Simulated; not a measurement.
**Ba2Bi3 (Immm): electronic heat capacity and spin susceptibility from the density of states**

Theory: DFT PBE, scalar-relativistic, plane waves, PAW.

Settings: cutoff 420 eV, Γ-centred mesh 10×10×10 on the computed 5-atom cell, Gaussian smearing of 0.10 eV; no spin polarisation.

Relaxed cell: Immm, a = 4.850 Å, b = 7.980 Å, c = 10.269 Å, α = 90.00°, β = 90.00°, γ = 90.00°, 5 atoms in the primitive cell.

The density of states at the Fermi level is 2.659 states/eV in the cell of 5 atoms (1 formula unit; both spins, tetrahedra on a 15×15×15 mesh).

What Sommerfeld coefficient and Pauli susceptibility does this give?

Per formula unit N(E_F) = 2.659 states/eV. γ = (π²/3) k_B² N(E_F) N_A = 2.357 mJ/(mol K²) per state/eV, so γ = 6.3 mJ/(mol K²), a mole of formula units. χ_P = μ_B² N(E_F) N_A = 3.23×10⁻⁵ emu/mol per state/eV gives 8.6×10⁻⁵ emu/mol. This is the bare band result: a measured γ of the same phase is as a rule larger by a factor 1 + λ from phonons and spin fluctuations, the spin part of χ is larger by the Stoner factor, and a measured χ also holds orbital and core terms. N(E_F) at one energy is sensitive to the mesh where the density of states has sharp peaks.

Spin-orbit coupling is left out, which matters for the bands of heavy elements.

Cost: 1 run of about 12 core-minutes, on Intel Xeon Processor @ 2.50GHz (Skylake/Cascade Lake) (shared hosts).